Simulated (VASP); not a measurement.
The system is BaO2.

```xyz
3
Lattice="-1.9008 1.9008 3.3893 1.9008 -1.9008 3.3893 1.9008 1.9008 -3.3893" Properties=species:S:1:pos:R:3 pbc="T T T"
Ba    0.0000    0.0000    0.0000
O     0.0000    0.0000    4.1302
O     0.0000    0.0000    2.6484
```

```yaml
Program: VASP 6.6.1
Task: relaxation of cell and atoms
Functional: PW91
Potentials_or_basis: VASP PAW PBE potentials, release 64 (Ba_sv, O)
Cutoff: 600 eV
k_mesh: 10 × 10 × 10
Occupations: fermi-dirac, width 0.05 eV
Spin: no spin polarisation
```

At the start: pressure 4.8 GPa; volume 16.33 Å³/atom.

Where does the relaxation end?

Over 7 steps the energy falls by 13.4 meV/atom and the volume is 17.29 Å³/atom (+5.9 %); space group I4/mmm (No. 139, to 0.05 Å).

The path:
```tsv
step	energy change (eV)	largest force (eV/Å)	pressure (GPa)	volume (Å³)
1	0.0000	0.3259	4.81	48.98
2	-0.0088	1.0539	-2.12	52.54
3	-0.0305	0.4802	0.80	50.85
4	-0.0382	0.1607	-0.30	52.19
5	-0.0395	0.0245	-0.02	51.81
6	-0.0400	0.0193	-0.04	51.83
7	-0.0403	0.0108	-0.05	51.87
```

Final structure:
```xyz
3
Lattice="-1.9304 1.9304 3.4798 1.9304 -1.9304 3.4798 1.9304 1.9304 -3.4798" Properties=species:S:1:pos:R:3 pbc="T T T"
Ba    0.0000    0.0000    0.0000
O     0.0000    0.0000    4.2323
O     0.0000    0.0000    2.7272
```

Caveat: the PAW data sets were made with another functional, which shifts forces and pressure a little.

The PW91 cell relaxation behind this (3 atoms in its input) needed 10 min (wall time) on one MPI rank of AMD EPYC 7R13 (Zen 3). The command was `mpirun -np 1 vasp_std > vasp.out`. The host was shared with other jobs, which can slow a run.
